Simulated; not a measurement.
# W interstitial in Si2W

Method: DFT PBE, scalar-relativistic, plane waves, PAW. Run with 420 eV cutoff, 4×4×4 k-mesh, Gaussian smearing of 0.10 eV, no spin polarisation.

Host crystal, relaxed:

```
CELL_PARAMETERS angstrom
-1.61450 1.61450 3.93341
1.61450 -1.61450 3.93341
1.61450 1.61450 -3.93341
ATOMIC_POSITIONS crystal
Si 0.33457 0.33457 0.00000
Si 0.66543 0.66543 0.00000
W 0.00000 0.00000 0.00000
```

Supercell of 27 atoms, rows in host cell vectors: 1 1 0; 2 -1 0; -1 -1 -3. Atoms relax at the host's cell from a start displaced at random by 0.06 Å near the defect, so other minima may exist. The cell is small, so energies carry finite-size errors of tenths of an eV. The host is a metal.

Spin-orbit coupling is left out, which matters for the bands and energies of heavy elements.

Defect: W interstitial at (0.100, 0.600, 0.500) of the host cell, charge 0.

(1) Give the relaxed supercell.

## Answers

(1)
```
Si W
1.0
     0.00000    0.00000    7.86683
    -4.84349    4.84349    3.93341
    -4.84349   -4.84349    3.93341
Si W
18 10
Cartesian
  -3.2204 -0.1031 2.5703
  -1.1756 -1.7913 6.4535
  -0.2506 -0.1042 2.6413
  -3.2204 -3.3741 2.6973
  -4.8314 1.5937 6.5035
  -3.2204 3.2324 2.5415
  -1.6096 1.5937 6.5034
  -5.2658 -1.7913 6.4530
  -6.1899 -0.1041 10.5077
  -3.2206 0.2034 5.1901
  -1.6521 -1.7197 9.1268
  -0.0025 0.0058 5.1898
  -3.2207 -1.9041 5.8272
  -4.7232 1.5172 9.0562
  -3.2207 3.1072 5.1494
  -1.7176 1.5170 9.0562
  -4.7886 -1.7199 9.1264
  -6.4384 0.0058 13.0566
  -4.8375 -1.7216 3.9054
  -3.2203 -3.2686 7.9624
  -1.6036 -1.7215 3.9056
  -5.0557 -4.9388 3.7992
  -6.2287 -0.0953 7.7326
  -4.7678 1.5441 3.8904
  -3.2203 -0.0941 7.7915
  -6.5167 -3.2994 7.8239
  -8.0641 -1.6123 11.7007
  -8.0640 0.6394 9.2988
```
Around the defect: 3 Si at 2.35 Å, 1 Si at 2.38 Å, 2 W at 2.52 Å, 1 W at 2.76 Å, 1 Si at 2.79 Å. The run ended with a moment of 0.00 μB (no spin polarisation).

Cost: 2 runs of about 79 core-minutes in all, on Arm Neoverse V1 (shared hosts).